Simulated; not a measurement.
## H₈PtO₆ — field gradients at the nuclei

The cell is a Materials Project structure (computed, not necessarily an observed phase).

```
CELL_PARAMETERS angstrom
5.57288 0.00000 0.00000
0.68358 5.53625 0.00000
0.36937 0.21648 7.32463
ATOMIC_POSITIONS crystal
H 0.60082 0.92622 0.82591
H 0.10803 0.36855 0.64805
H 0.86516 0.24644 0.74405
H 0.37291 0.12884 0.14537
H 0.52216 0.85172 0.15255
H 0.12717 0.75010 0.24444
H 0.15923 0.47840 0.33851
H 0.54862 0.54407 0.00630
H 0.42416 0.46112 0.51060
H 0.41046 0.24266 0.90151
H 0.75466 0.60767 0.62039
H 0.79042 0.63753 0.40668
H 0.14563 0.82939 0.79740
H 0.04400 0.97736 0.51891
H 0.97195 0.04260 0.02035
H 0.82722 0.15540 0.28641
Pt 0.49175 0.01549 0.49656
Pt 0.00206 0.49187 0.00007
O 0.58320 0.07964 0.75023
O 0.95460 0.39433 0.73934
O 0.39983 0.96425 0.23078
O 0.04368 0.60039 0.25943
O 0.66095 0.67052 0.00070
O 0.30323 0.34864 0.49199
O 0.34584 0.32494 0.01702
O 0.66407 0.66400 0.50862
O 0.12999 0.80854 0.93425
O 0.18315 0.87238 0.57702
O 0.86341 0.18331 0.07755
O 0.80922 0.14412 0.42611
```

Atom numbers follow the list; atoms alike are taken as one site, whose name carries the number of the first.

Computed with an electronic-structure code: DFT, PBE, plane waves and PAW, scalar-relativistic, 420 eV cutoff, Γ-centred 4×4×3 k-points, Fermi–Dirac smearing 0.02 eV.

C_Q = eQV_zz/h, which is 24.18 MHz for Q = 1 b and V_zz = 10²¹ V/m²; η = (V_xx − V_yy)/V_zz. Directions are in the Cartesian axes of the cell vectors above, for the atom listed; none is given where the gradient is under 0.02 or η is above 0.95.

**Question.** Give the quadrupolar parameters of the distinct sites.

**Answer.** 

```csv
site,first atom,first shell,V_zz (10²¹ V/m²),η,"direction of V_zz (x, y, z)"
H1,1,1 O at 1.00 Å; also 1 O at 1.89 Å,3.01,0.13,-0.02 0.84 -0.54
H2,2,1 O at 1.06 Å; also 1 O at 1.54 Å,1.47,0.15,0.79 -0.15 -0.59
H3,3,1 O at 1.01 Å; also 1 O at 1.92 Å,2.61,0.09,0.57 0.82 -0.04
H4,4,1 O at 1.09 Å; also 1 O at 1.42 Å,0.96,0.37,-0.08 0.87 -0.49
H5,5,1 O at 1.03 Å; also 1 O at 1.63 Å,1.98,0.14,-0.58 0.64 0.51
H6,6,1 O at 1.00 Å; also 2 O at 2.04–2.29 Å,2.90,0.08,0.53 0.84 -0.11
H7,7,1 O at 1.06 Å; also 1 O at 1.53 Å,1.50,0.16,-0.55 0.66 -0.51
H8,8,1 O at 1.00 Å; also 1 O at 1.76 Å,3.02,0.10,0.71 0.70 -0.03
H9,9,1 O at 0.99 Å; also 1 O at 1.85 Å,3.27,0.07,0.76 0.63 0.15
H10,10,1 O at 1.01 Å; also 1 O at 1.65 Å,2.67,0.10,-0.23 0.46 0.86
H11,11,1 O at 1.01 Å; also 1 O at 1.77 Å,2.83,0.10,0.47 -0.25 0.85
H12,12,1 O at 1.00 Å; also 1 O at 1.73 Å,2.81,0.15,-0.62 0.17 0.76
H13,13,1 O at 1.01 Å; also 1 O at 1.63 Å,2.64,0.13,-0.05 -0.07 1.00
H14,14,1 O at 1.02 Å; also 1 O at 1.67 Å,2.45,0.13,0.71 -0.57 0.42
H15,15,1 O at 1.02 Å; also 1 O at 1.61 Å,2.31,0.17,-0.49 0.77 0.41
H16,16,1 O at 1.03 Å; also 1 O at 1.54 Å,2.13,0.13,-0.04 -0.03 1.00
Pt17,17,6 O at 2.01–2.08 Å,-27.9,0.81,0.88 0.36 -0.31
Pt18,18,6 O at 2.02–2.05 Å,37.5,0.40,0.16 0.30 0.94
O19,19,"1 H at 1.00 Å, 1 Pt at 2.01 Å; also 2 H at 1.65–1.92 Å",-13.85,0.70,0.94 -0.16 -0.30
O20,20,"2 H at 1.01–1.06 Å, 1 Pt at 2.05 Å; also 1 H at 1.77 Å",-11.66,0.15,-0.59 0.71 -0.38
O21,21,"2 H at 1.03–1.09 Å, 1 Pt at 2.08 Å; also 1 H at 2.04 Å",-10.87,0.29,0.89 0.45 -0.09
O22,22,"2 H at 1.00–1.06 Å, 1 Pt at 2.05 Å; also 1 H at 1.73 Å",-10.42,0.27,0.82 -0.30 -0.48
O23,23,"1 H at 1.00 Å, 1 Pt at 2.04 Å; also 2 H at 1.63–1.89 Å",-11.94,0.69,0.04 -0.03 1.00
O24,24,"1 H at 0.99 Å, 1 Pt at 2.02 Å; also 2 H at 1.53–1.54 Å",-11.36,0.61,-0.13 -0.05 0.99
O25,25,"1 H at 1.01 Å, 1 Pt at 2.03 Å; also 2 H at 1.42–1.76 Å",-10.63,0.77,0.53 0.83 -0.17
O26,26,"2 H at 1.00–1.01 Å, 1 Pt at 2.08 Å; also 1 H at 1.85 Å",-12.05,0.31,0.72 0.69 0.12
O27,27,"1 H at 1.01 Å, 1 Pt at 2.02 Å; also 1 H at 1.61 Å",-13.35,0.70,0.91 -0.40 0.07
O28,28,"1 H at 1.02 Å, 1 Pt at 2.04 Å; also 1 H at 1.63 Å",-12.53,0.71,-0.01 0.63 0.78
O29,29,"1 H at 1.02 Å, 1 Pt at 2.02 Å; also 1 H at 1.54 Å",-12.49,0.78,0.67 -0.09 0.74
O30,30,"1 H at 1.03 Å, 1 Pt at 2.03 Å; also 1 H at 1.67 Å",-12.00,0.88,-0.29 0.95 0.07
```

At H1, H2, H3, H4, H5 and H6 and others V_zz points along its bond to O (within 6°) in each case. At O19, O23, O24, O27 and O28 V_zz stands upright on the plane of its two bonds (within 6°) in each case. At O20, O21, O22 and O26 V_zz stands upright on the plane through its three neighbours (within 6°) in each case.

The largest force is 0.3 eV/Å, so the atoms aren't at the calculated equilibrium and relaxing them would move these values. Spin–orbit coupling is left out, which by the program's warning shifts gradients at and beside heavy atoms such as Pt by some per cent, and by up to a factor of two. The lattice is static: at room temperature water may turn and average the couplings of its hydrogen.

Run time: a run of the calculation behind this (30 atoms in its input) took 37 s of wall time on one thread of Intel Xeon 6975P-C (Granite Rapids). The command was `dft run input.yaml --threads 1 --pin off --max-ram 2560MiB --backend cpu --events-out ev --progress --plain --runs-dir out`. The host was shared with other jobs. The program was a development build.
